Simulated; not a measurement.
**Molecular dynamics of Cs$_{2}$SnH$_{6}$O$_{12}$**

The input (input.yaml):

```yaml
accuracy: low
crystal:
  lattice:
    - [8.019838, 0.0, 0.0]
    - [-4.009919, 6.945384, 0.0]
    - [0.0, 0.0, 5.201608]
  atoms:
    - { symbol: Cs, position: [0.3333333, 0.6666667, 0.378863] }
    - { symbol: Cs, position: [0.6666667, 0.3333333, 0.621137] }
    - { symbol: Sn, position: [0.0, 0.0, 0.5] }
    - { symbol: H, position: [0.27182, 0.284163, 0.999939] }
    - { symbol: H, position: [0.012343, 0.72818, 0.999939] }
    - { symbol: H, position: [0.715837, 0.987657, 0.999939] }
    - { symbol: H, position: [0.72818, 0.715837, 6.1e-05] }
    - { symbol: H, position: [0.987657, 0.27182, 6.1e-05] }
    - { symbol: H, position: [0.284163, 0.012343, 6.1e-05] }
    - { symbol: O, position: [0.084162, 0.258312, 0.729154] }
    - { symbol: O, position: [0.17415, 0.915838, 0.729154] }
    - { symbol: O, position: [0.741688, 0.82585, 0.729154] }
    - { symbol: O, position: [0.915838, 0.741688, 0.270846] }
    - { symbol: O, position: [0.82585, 0.084162, 0.270846] }
    - { symbol: O, position: [0.258312, 0.17415, 0.270846] }
    - { symbol: O, position: [0.288563, 0.349504, 0.821527] }
    - { symbol: O, position: [0.060941, 0.711437, 0.821527] }
    - { symbol: O, position: [0.650496, 0.939059, 0.821527] }
    - { symbol: O, position: [0.711437, 0.650496, 0.178473] }
    - { symbol: O, position: [0.939059, 0.288563, 0.178473] }
    - { symbol: O, position: [0.349504, 0.060941, 0.178473] }
basis:
  ecutwfc: 420.0
kpoints:
  mp_grid: { grid: [1, 1, 2] }
hamiltonian:
  xc: lda
scf:
  occupations: { method: fermi_dirac, width: 0.05 }
  lower_state_search: "off"
md:
  timestep: 0.5
  n_steps: 40
  ensemble: nvt_langevin
  temperature: 1500.0
  initial_velocities: maxwell_boltzmann
  seed: 66098
  friction: 0.02
```

Run as:

```bash
$ dft run input.yaml --threads 1 --pin off --max-ram 3072MiB --backend cpu --events-out ev --progress --plain --runs-dir out
```

It starts from an unrelaxed structure (largest force component 1.37 eV/Å).

Output, in part (step lines):

```
md step     0: t =     0.00 fs  T =  1428.6 K  F+E_penalty+E_count = -23631.09082037 eV  E_kin = 3.877800 eV  (11 SCF iters)
md step     1: t =     0.50 fs  T =  1433.0 K  F+E_penalty+E_count = -23631.09138042 eV  E_kin = 3.889861 eV  (9 SCF iters)
md step     2: t =     1.00 fs  T =  1312.9 K  F+E_penalty+E_count = -23631.04504743 eV  E_kin = 3.563916 eV  (9 SCF iters)
md step     3: t =     1.50 fs  T =  1266.7 K  F+E_penalty+E_count = -23630.96929139 eV  E_kin = 3.438491 eV  (9 SCF iters)
md step     4: t =     2.00 fs  T =  1164.0 K  F+E_penalty+E_count = -23630.88039616 eV  E_kin = 3.159650 eV  (9 SCF iters)
md step     5: t =     2.50 fs  T =  1140.1 K  F+E_penalty+E_count = -23630.78844525 eV  E_kin = 3.094637 eV  (7 SCF iters)
md step     6: t =     3.00 fs  T =  1098.5 K  F+E_penalty+E_count = -23630.69997706 eV  E_kin = 2.981754 eV  (7 SCF iters)
md step     7: t =     3.50 fs  T =  1052.2 K  F+E_penalty+E_count = -23630.61562586 eV  E_kin = 2.856060 eV  (7 SCF iters)
md step     8: t =     4.00 fs  T =  1093.8 K  F+E_penalty+E_count = -23630.53713621 eV  E_kin = 2.968991 eV  (7 SCF iters)
md step     9: t =     4.50 fs  T =  1012.5 K  F+E_penalty+E_count = -23630.47235549 eV  E_kin = 2.748257 eV  (7 SCF iters)
md step    10: t =     5.00 fs  T =  1024.3 K  F+E_penalty+E_count = -23630.42487822 eV  E_kin = 2.780323 eV  (9 SCF iters)
md step    11: t =     5.50 fs  T =  1053.1 K  F+E_penalty+E_count = -23630.40533815 eV  E_kin = 2.858639 eV  (7 SCF iters)
md step    12: t =     6.00 fs  T =  1117.2 K  F+E_penalty+E_count = -23630.40242166 eV  E_kin = 3.032730 eV  (7 SCF iters)
md step    13: t =     6.50 fs  T =  1120.3 K  F+E_penalty+E_count = -23630.40772326 eV  E_kin = 3.041104 eV  (7 SCF iters)
md step    14: t =     7.00 fs  T =  1085.3 K  F+E_penalty+E_count = -23630.42568139 eV  E_kin = 2.945888 eV  (7 SCF iters)
md step    15: t =     7.50 fs  T =  1059.4 K  F+E_penalty+E_count = -23630.43496988 eV  E_kin = 2.875789 eV  (7 SCF iters)
md step    16: t =     8.00 fs  T =  1037.4 K  F+E_penalty+E_count = -23630.42227497 eV  E_kin = 2.815937 eV  (7 SCF iters)
md step    17: t =     8.50 fs  T =  1001.8 K  F+E_penalty+E_count = -23630.37844638 eV  E_kin = 2.719301 eV  (7 SCF iters)
md step    18: t =     9.00 fs  T =   956.1 K  F+E_penalty+E_count = -23630.30290036 eV  E_kin = 2.595353 eV  (7 SCF iters)
md step    19: t =     9.50 fs  T =   933.3 K  F+E_penalty+E_count = -23630.21725409 eV  E_kin = 2.533435 eV  (7 SCF iters)
md step    20: t =    10.00 fs  T =   887.4 K  F+E_penalty+E_count = -23630.14768275 eV  E_kin = 2.408732 eV  (9 SCF iters)
md step    21: t =    10.50 fs  T =   899.3 K  F+E_penalty+E_count = -23630.14798994 eV  E_kin = 2.441247 eV  (7 SCF iters)
md step    22: t =    11.00 fs  T =   990.9 K  F+E_penalty+E_count = -23630.22683625 eV  E_kin = 2.689643 eV  (7 SCF iters)
md step    23: t =    11.50 fs  T =  1045.3 K  F+E_penalty+E_count = -23630.32782855 eV  E_kin = 2.837451 eV  (6 SCF iters)
md step    24: t =    12.00 fs  T =  1088.5 K  F+E_penalty+E_count = -23630.40281352 eV  E_kin = 2.954590 eV  (7 SCF iters)
md step    25: t =    12.50 fs  T =  1091.0 K  F+E_penalty+E_count = -23630.42202577 eV  E_kin = 2.961454 eV  (7 SCF iters)
md step    26: t =    13.00 fs  T =  1071.1 K  F+E_penalty+E_count = -23630.38739895 eV  E_kin = 2.907427 eV  (7 SCF iters)
md step    27: t =    13.50 fs  T =   990.7 K  F+E_penalty+E_count = -23630.31945131 eV  E_kin = 2.689170 eV  (7 SCF iters)
md step    28: t =    14.00 fs  T =   994.9 K  F+E_penalty+E_count = -23630.23258456 eV  E_kin = 2.700489 eV  (7 SCF iters)
md step    29: t =    14.50 fs  T =   983.2 K  F+E_penalty+E_count = -23630.14161932 eV  E_kin = 2.668991 eV  (7 SCF iters)
md step    30: t =    15.00 fs  T =   956.0 K  F+E_penalty+E_count = -23630.06451269 eV  E_kin = 2.595073 eV  (9 SCF iters)
md step    31: t =    15.50 fs  T =   970.8 K  F+E_penalty+E_count = -23630.01572826 eV  E_kin = 2.635082 eV  (7 SCF iters)
md step    32: t =    16.00 fs  T =   971.6 K  F+E_penalty+E_count = -23629.99471786 eV  E_kin = 2.637477 eV  (7 SCF iters)
md step    33: t =    16.50 fs  T =   955.5 K  F+E_penalty+E_count = -23629.99407267 eV  E_kin = 2.593689 eV  (7 SCF iters)
md step    34: t =    17.00 fs  T =  1018.1 K  F+E_penalty+E_count = -23630.02319240 eV  E_kin = 2.763587 eV  (7 SCF iters)
md step    35: t =    17.50 fs  T =  1018.2 K  F+E_penalty+E_count = -23630.08992114 eV  E_kin = 2.763958 eV  (7 SCF iters)
md step    36: t =    18.00 fs  T =  1038.8 K  F+E_penalty+E_count = -23630.16719129 eV  E_kin = 2.819668 eV  (7 SCF iters)
md step    37: t =    18.50 fs  T =  1093.7 K  F+E_penalty+E_count = -23630.22816976 eV  E_kin = 2.968691 eV  (7 SCF iters)
md step    38: t =    19.00 fs  T =  1033.6 K  F+E_penalty+E_count = -23630.26431960 eV  E_kin = 2.805610 eV  (7 SCF iters)
md step    39: t =    19.50 fs  T =  1049.5 K  F+E_penalty+E_count = -23630.26770571 eV  E_kin = 2.848952 eV  (7 SCF iters)
md step    40: t =    20.00 fs  T =  1031.3 K  F+E_penalty+E_count = -23630.22939545 eV  E_kin = 2.799507 eV  (9 SCF iters)
```

The run went to its last step. The mean temperature of the second half is 33 % below the set value. A run of 0.02 ps of so small a system gives no equilibrium averages. Limits of this set-up: coarse k mesh, low accuracy level.

Mean squared displacements from the first frame to the last, about the centre of mass: Cs 0.01 Å², Sn 0.01 Å², H 0.06 Å², O 0.05 Å².

Last frame:

```xyz
21
Lattice="8.0198 0.0000 0.0000 -4.0099 6.9454 0.0000 0.0000 0.0000 5.2016" Properties=species:S:1:pos:R:3
Cs 0.010 4.682 1.981
Cs 4.031 2.198 3.230
Sn -0.055 -0.052 2.555
H 1.120 1.773 5.188
H -2.963 5.185 5.183
H 1.880 6.962 5.447
H 2.807 5.155 0.226
H 6.944 1.971 0.210
H 2.143 -0.107 -0.044
O -0.137 1.883 3.874
O -2.328 6.382 3.689
O 2.582 6.045 3.822
O 4.357 5.180 1.504
O 6.225 0.635 1.513
O 1.406 1.163 1.393
O 1.119 2.354 4.373
O -2.557 5.058 4.258
O 1.463 6.574 4.559
O 3.087 4.820 1.101
O 6.476 1.988 1.130
O 2.488 0.410 0.858
```

Run time: 6.7 min on 1 thread of AMD EPYC 7571 (shared host), peak memory 0.57 GiB.
